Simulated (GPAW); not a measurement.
# CuPd (Skaergaardite) (Pm-3m) in GPAW: reference runs

Aim: a first look at CuPd (Skaergaardite) with PBE, on the cell as given and on a disturbed one.

All numbers are computed with GPAW 26.7.0; they aren't measurements. Logs are shortened: lines on timing, memory, paths and dates and some standing lists are left out, and cuts for length are marked. The log counts tension as positive stress, the text compression.

### 1 The crystal as given

The structure is cubic, space group Pm-3m (No. 221). The conventional cell has a = 2.988 Å, b = 2.988 Å, c = 2.988 Å, α = 90.00°, β = 90.00°, γ = 90.00°. Pd (site symmetry m-3m) has 8 Cu at 2.59 Å as nearest neighbours. Around Cu (site symmetry m-3m) lie 8 Pd at 2.59 Å.

### 2 Single point, PBE

The input, run.py:

```python
from ase import Atoms
from ase.dft.bandgap import bandgap
from ase.io import write
from ase.units import Bohr, GPa
from gpaw import GPAW, PW
from gpaw.elf import elf_from_dft_calculation

atoms = Atoms(['Pd', 'Cu'],
              cell=[[2.988, 0.0, 0.0],
                    [0.0, 2.988, 0.0],
                    [0.0, 0.0, 2.988]],
              scaled_positions=[[0.5, 0.5, 0.5],
                                [0.0, 0.0, 0.0]],
              pbc=True)

calc = GPAW(mode=PW(600),
            xc='PBE',
            kpts={'size': (9, 9, 9), 'gamma': True},
            occupations={'name': 'fermi-dirac', 'width': 0.05},
            nbands=26,
            convergence={'density': 1e-05, 'energy': 1e-05},
            maxiter=150,
            txt='gpaw.txt')
atoms.calc = calc
energy = atoms.get_potential_energy()
forces = atoms.get_forces()
stress = atoms.get_stress()
calc.write('gs.gpw')
write('result.traj', atoms)
print(f'Energy: {energy:.6f} eV')
print('Forces (eV/A):')
print(forces.round(4))
print('Stress (GPa):', (stress / GPa).round(3))
print('Fermi level:', round(calc.get_fermi_level(), 4), 'eV')
print(f'Gap: {bandgap(calc)[0]:.4f} eV, direct: {bandgap(calc, direct=True)[0]:.4f} eV')

# fields on the real-space grid
write('density.cube', atoms, data=calc.get_pseudo_density() * Bohr**3)
write('potential.cube', atoms, data=calc.get_electrostatic_potential())
write('elf.cube', atoms, data=elf_from_dft_calculation(calc).data)
```

Potentials or basis: GPAW PAW data sets (gpaw-data 1.2.1), pw.

Launch:

```
> OMP_NUM_THREADS=1 python run.py
```

gpaw.txt:

```text
__  _  _
 | _ |_)|_||  |
 |__||  | ||/\| - 26.7.0

Input parameters:
  mode=PW(ecut=600.0),
  convergence={'density': 1e-05, 'energy': 1e-05},
  kpts=MonkhorstPack(size=(9, 9, 9), gamma=True),
  maxiter=150,
  nbands=26,
  occupations=Occupations(name='fermi-dirac', width=0.05),
  xc=XC(name='PBE')

Diagonalizing LCAO Hamiltonian
Converting LCAO to pw mode
   .------.
  /|      |
 * |      |
 | |  Pd  |
 | .------.
 |/      /
 Cu-----*

Atoms  # Å, Bohr magnetons
|   | symbol |        x |        y |        z |    initial magnetic moments |
|---|--------|----------|----------|----------|-----------------------------|
| 0 |     Pd | 1.494000 | 1.494000 | 1.494000 | ( 0.0000,  0.0000,  0.0000) |
| 1 |     Cu | 0.000000 | 0.000000 | 0.000000 | ( 0.0000,  0.0000,  0.0000) |

Unit cell  # Å
| periodic |        x |        y |        z |  lengths |    angles |
|----------|----------|----------|----------|----------|-----------|
|      yes | 2.988000 | 0.000000 | 0.000000 | 2.988000 | 90.000000 |
|      yes | 0.000000 | 2.988000 | 0.000000 | 2.988000 | 90.000000 |
|      yes | 0.000000 | 0.000000 | 2.988000 | 2.988000 | 90.000000 |

Number of symmetries: 48
Symmetry operations  # r_c * U_cc + t_c -> r_c
|    | kind |            matrix            |
|----|------|------------------------------|
|  0 |  E   |  1, 0, 0,  0, 1, 0,  0, 0, 1 |
|  1 |  σ   |  1, 0, 0,  0, 1, 0,  0, 0,-1 |
|  2 |  σ   |  1, 0, 0,  0, 0, 1,  0, 1, 0 |
|  3 |  C4  |  1, 0, 0,  0, 0, 1,  0,-1, 0 |
|  4 |  C4  |  1, 0, 0,  0, 0,-1,  0, 1, 0 |
|  5 |  σ   |  1, 0, 0,  0, 0,-1,  0,-1, 0 |
|  6 |  σ   |  1, 0, 0,  0,-1, 0,  0, 0, 1 |
|  7 |  C2  |  1, 0, 0,  0,-1, 0,  0, 0,-1 |
|  8 |  σ   |  0, 1, 0,  1, 0, 0,  0, 0, 1 |
|  9 |  C2  |  0, 1, 0,  1, 0, 0,  0, 0,-1 |
| 10 |  C3  |  0, 1, 0,  0, 0, 1,  1, 0, 0 |
| 11 |  S6  |  0, 1, 0,  0, 0, 1, -1, 0, 0 |
| 12 |  S6  |  0, 1, 0,  0, 0,-1,  1, 0, 0 |
| 13 |  C3  |  0, 1, 0,  0, 0,-1, -1, 0, 0 |
| 14 |  C4  |  0, 1, 0, -1, 0, 0,  0, 0, 1 |
| 15 |  S4  |  0, 1, 0, -1, 0, 0,  0, 0,-1 |
| 16 |  C3  |  0, 0, 1,  1, 0, 0,  0, 1, 0 |
| 17 |  S6  |  0, 0, 1,  1, 0, 0,  0,-1, 0 |
| 18 |  σ   |  0, 0, 1,  0, 1, 0,  1, 0, 0 |
| 19 |  C4  |  0, 0, 1,  0, 1, 0, -1, 0, 0 |
| 20 |  C2  |  0, 0, 1,  0,-1, 0,  1, 0, 0 |
| 21 |  S4  |  0, 0, 1,  0,-1, 0, -1, 0, 0 |
| 22 |  S6  |  0, 0, 1, -1, 0, 0,  0, 1, 0 |
| 23 |  C3  |  0, 0, 1, -1, 0, 0,  0,-1, 0 |
| 24 |  S6  |  0, 0,-1,  1, 0, 0,  0, 1, 0 |
| 25 |  C3  |  0, 0,-1,  1, 0, 0,  0,-1, 0 |
| 26 |  C4  |  0, 0,-1,  0, 1, 0,  1, 0, 0 |
| 27 |  σ   |  0, 0,-1,  0, 1, 0, -1, 0, 0 |
| 28 |  S4  |  0, 0,-1,  0,-1, 0,  1, 0, 0 |
| 29 |  C2  |  0, 0,-1,  0,-1, 0, -1, 0, 0 |
| 30 |  C3  |  0, 0,-1, -1, 0, 0,  0, 1, 0 |
| 31 |  S6  |  0, 0,-1, -1, 0, 0,  0,-1, 0 |
| 32 |  C4  |  0,-1, 0,  1, 0, 0,  0, 0, 1 |
| 33 |  S4  |  0,-1, 0,  1, 0, 0,  0, 0,-1 |
| 34 |  S6  |  0,-1, 0,  0, 0, 1,  1, 0, 0 |
| 35 |  C3  |  0,-1, 0,  0, 0, 1, -1, 0, 0 |
| 36 |  C3  |  0,-1, 0,  0, 0,-1,  1, 0, 0 |
| 37 |  S6  |  0,-1, 0,  0, 0,-1, -1, 0, 0 |
| 38 |  σ   |  0,-1, 0, -1, 0, 0,  0, 0, 1 |
| 39 |  C2  |  0,-1, 0, -1, 0, 0,  0, 0,-1 |
| 40 |  σ   | -1, 0, 0,  0, 1, 0,  0, 0, 1 |
| 41 |  C2  | -1, 0, 0,  0, 1, 0,  0, 0,-1 |
| 42 |  C2  | -1, 0, 0,  0, 0, 1,  0, 1, 0 |
| 43 |  S4  | -1, 0, 0,  0, 0, 1,  0,-1, 0 |
| 44 |  S4  | -1, 0, 0,  0, 0,-1,  0, 1, 0 |
| 45 |  C2  | -1, 0, 0,  0, 0,-1,  0,-1, 0 |
| 46 |  C2  | -1, 0, 0,  0,-1, 0,  0, 0, 1 |
| 47 |  i   | -1, 0, 0,  0,-1, 0,  0, 0,-1 |

BZ-sampling:
  Number of BZ points: 729
  Number of IBZ points: 35

  Monkhorst-Pack size: [9, 9, 9]
  Monkhorst-Pack shift: [0, 0, 0]

K-points  # in reciprocal-cell coordinates
|     |                                coordinates |     weight |
|-----|--------------------------------------------|------------|
|   0 | (  0.00000000,   0.00000000,   0.00000000) | 0.00137174 |
|   1 | (  0.11111111,   0.00000000,   0.00000000) | 0.00823045 |
|   2 | (  0.11111111,   0.11111111,   0.00000000) | 0.01646091 |
|   3 | (  0.11111111,   0.11111111,   0.11111111) | 0.01097394 |
|   4 | (  0.22222222,   0.00000000,   0.00000000) | 0.00823045 |
|   5 | (  0.22222222,   0.11111111,   0.00000000) | 0.03292181 |
|   6 | (  0.22222222,   0.11111111,   0.11111111) | 0.03292181 |
|   7 | (  0.22222222,   0.22222222,   0.00000000) | 0.01646091 |
|   8 | (  0.22222222,   0.22222222,   0.11111111) | 0.03292181 |
|   9 | (  0.22222222,   0.22222222,   0.22222222) | 0.01097394 |
| ... |                                            |            |
|  34 | (  0.44444444,   0.44444444,   0.44444444) | 0.01097394 |

Plane wave coefficients: 905
Cutoff: 600.0 eV

Spin-components: 1 (collinear spins)
Bands:           26
Projectors:      12
Spin-degeneracy: 2
Datatype:        complex128

Density:
  Valence electrons: 27.0
  Components: 1
  Grid points: [18 18 18]
  Charge: 0.0  # |e|

Potential:
  Grid points: [18 18 18]

species:
  Pd:
    name:    Palladium
    Z:       46.0
    valence: 16
    core:    30
    charge:  0.0  # [|e|]
    compensation charges:
      type: gauss
      rc: 0.38  # [Å]
      lmax: 2
    cutoffs:
      filter: 2.38  # [Å]
      core: 2.28  # [Å]
    projectors
    | kind |    occ | energy [eV] | rcut [Å] |
    |------|--------|-------------|----------|
    |   5s |  0.000 |      -3.315 |    1.228 |
    |   4p |  6.000 |     -51.209 |    1.360 |
    |   5p |  0.000 |      -0.314 |    1.360 |
    |   4d | 10.000 |      -4.047 |    1.228 |
    |    s |        |      23.896 |    1.228 |
    |    d |        |      23.165 |    1.228 |

    Using partial waves for Pd as LCAO basis

  Cu:
    name:    Copper
    Z:       29.0
    valence: 11
    core:    18
    charge:  0.0  # [|e|]
    compensation charges:
      type: gauss
      rc: 0.33  # [Å]
      lmax: 2
    cutoffs:
      filter: 2.06  # [Å]
      core: 2.43  # [Å]
    projectors
    | kind |    occ | energy [eV] | rcut [Å] |
    |------|--------|-------------|----------|
    |   4s |  1.000 |      -4.609 |    1.164 |
    |   4p |  0.000 |      -0.698 |    1.164 |
    |   3d | 10.000 |      -5.039 |    1.058 |
    |    s |        |      22.603 |    1.164 |
    |    p |        |      26.513 |    1.164 |
    |    d |        |      22.172 |    1.058 |

    Using partial waves for Cu as LCAO basis

Reference energy: -182248.942559  # eV

eigensolver:
  PPCG
  Converge bands: occupied
  niter=2

density mixing:
  MSR1-Mixer
  Pratt-step length: 0.05
  Maximum mixing coefficient: 0.75
  Old densities: 10
  SVD Regularization: 0.005
  Good broyden scale: 1.0
  Trust region scale: 1.0
  Backstep threshold: 4.0
  History deletion threshold: 6.0
  Fourier metric: weight=20.0, sigma=0.015

occupation numbers:
  Fermi-Dirac:
    width: 0.0500  # eV

poisson solver:
  ecut: 4800.0  # eV

xc functional:
[... 9 lines left out ...]
|iter     | |      energy | eigst |  dens |
|---------|-|-------------|-------|-------|
|iter:   1| |   -9.755517 | -0.04 |       |
|iter:   2| |   -9.135743 | -2.49 | -0.94 |
|iter:   3| |   -8.054989 | -1.41 | -1.02 |
|iter:   4| |   -7.787727 | -2.39 | -1.50 |
|iter:   5| |   -7.776139 | -4.08 | -1.98 |
|iter:   6| |   -7.766272 | -3.52 | -2.19 |
|iter:   7| |   -7.766146 | -5.04 | -2.96 |
|iter:   8| |   -7.766151c| -6.66 | -3.73 |
|iter:   9| |   -7.766152c| -7.23 | -4.12 |
|iter:  10| |   -7.766152c| -8.54c| -5.38c|

Converged in 10 steps
Energy contributions relative to reference atoms: (reference = -182248.942559)

Energy contributions:
  Kinetic:         -10.503988
  Coulomb:           3.890251
  Zero:             -0.113546
  External:          0.000000
  Xc:               -1.031744
  Entropy:          -0.014249
  Spinorbit:         0.000000
  ----------------------------
  Free energy:      -7.773276
  Extrapolated:     -7.766152

dipole moment: (-6.485398, -6.485398, -6.485398)  # |e|*Ang

Fermi level: 8.388
Eigenvalues  # (at kpt = [0.000, 0.000, 0.000])
| band index |      eig [eV] | occ [0-2] |
|------------|---------------|-----------|
|          0 |       -41.107 |     2.000 |
|        ... |               |           |
|          6 |         5.981 |     2.000 |
|          7 |         5.981 |     2.000 |
|          8 |         5.981 |     2.000 |
|          9 |         7.284 |     2.000 |
|         10 |         7.284 |     2.000 |
|         11 |         8.271 |     1.823 |
[... 8 lines left out ...]
|         20 |        30.854 |     0.000 |
|         21 |        30.854 |     0.000 |
|        ... |               |           |
|         25 |        39.483 |     0.000 |

No gap
No difference between direct/indirect transitions

Forces  # eV/Ang
|        x |        y |        z |
|----------|----------|----------|
| -0.00000 | -0.00000 | -0.00000 |  # Pd   0
|  0.00000 |  0.00000 |  0.00000 |  # Cu   1

Stress tensor  # eV/Ang^3
|         x |         y |         z |
|-----------|-----------|-----------|
| -0.031785 |  0.000000 |  0.000000 |
|  0.000000 | -0.031785 |  0.000000 |
|  0.000000 |  0.000000 | -0.031785 |

# Writing to gs.gpw (mode='')
```

Wall time 17 s (1 thread of Arm Neoverse V2, shared host); peak memory 0.15 GiB.

Results:

* Free energy: -7.7733 eV
* Pressure: 5.1 GPa
* Band gap on the k mesh: none (metal or under the smearing width)

Levels at points of the mesh, in eV from the Fermi level:
```csv
k point,band 12,band 13,band 14,band 15,band 16,band 17
"(0.00, 0.00, 0.00)",-0.12,-0.12,-0.12,9.04,9.04,9.04
```

Caveat: with these Cu and Au data sets, volumes or pressures lay over 1.5 % or 2 GPa off other programs in two to four cells of ten.

### 3 Single point, PBE (atoms moved at random, drawn with an rms of 0.05 Å)

run.py, as its differences from that of step 2:

```diff
@@ -3,5 +3,4 @@
 from ase.io import write
-from ase.units import Bohr, GPa
+from ase.units import GPa
 from gpaw import GPAW, PW
-from gpaw.elf import elf_from_dft_calculation
 
@@ -11,4 +10,4 @@
                     [0.0, 0.0, 2.988]],
-              scaled_positions=[[0.5, 0.5, 0.5],
-                                [0.0, 0.0, 0.0]],
+              scaled_positions=[[0.499515, 0.489333, 0.506951],
+                                [-0.013969, -0.012353, -0.005415]],
               pbc=True)
@@ -35,6 +34 @@
 print(f'Gap: {bandgap(calc)[0]:.4f} eV, direct: {bandgap(calc, direct=True)[0]:.4f} eV')
-
-# fields on the real-space grid
-write('density.cube', atoms, data=calc.get_pseudo_density() * Bohr**3)
-write('potential.cube', atoms, data=calc.get_electrostatic_potential())
-write('elf.cube', atoms, data=elf_from_dft_calculation(calc).data)
```

Potentials or basis: GPAW PAW data sets (gpaw-data 1.2.1), pw.

Launch:

```
> OMP_NUM_THREADS=1 python run.py
```

Run time: 2.6 min. Hardware: 1 thread of Arm Neoverse V2, shared host; peak memory 0.34 GiB.

The run converged. Its results:

- Free energy: -7.7628 eV
- Pressure: 5.3 GPa
- Largest force: 0.384 eV/Å
- Band gap on the k mesh: none (metal or under the smearing width)

Forces in eV/Å, atoms in the order of the input:
```
Pd  -0.281 -0.036 -0.258
Cu   0.281  0.035  0.258
```

Stress tensor (GPa, compression positive):
```
5.27 0.03 0.22
0.03 5.42 0.03
0.22 0.03 5.29
```

Levels at points of the mesh, in eV from the Fermi level:
```
           k point  band 10  band 11  band 12  band 13  band 14  band 15  band 16  band 17  band 18  band 19
(0.00, 0.00, 0.00)    -1.11    -1.11    -0.13    -0.12    -0.11     9.04     9.05     9.05    15.97    15.98
```

Caveat: with these Cu and Au data sets, volumes or pressures lay over 1.5 % or 2 GPa off other programs in two to four cells of ten.
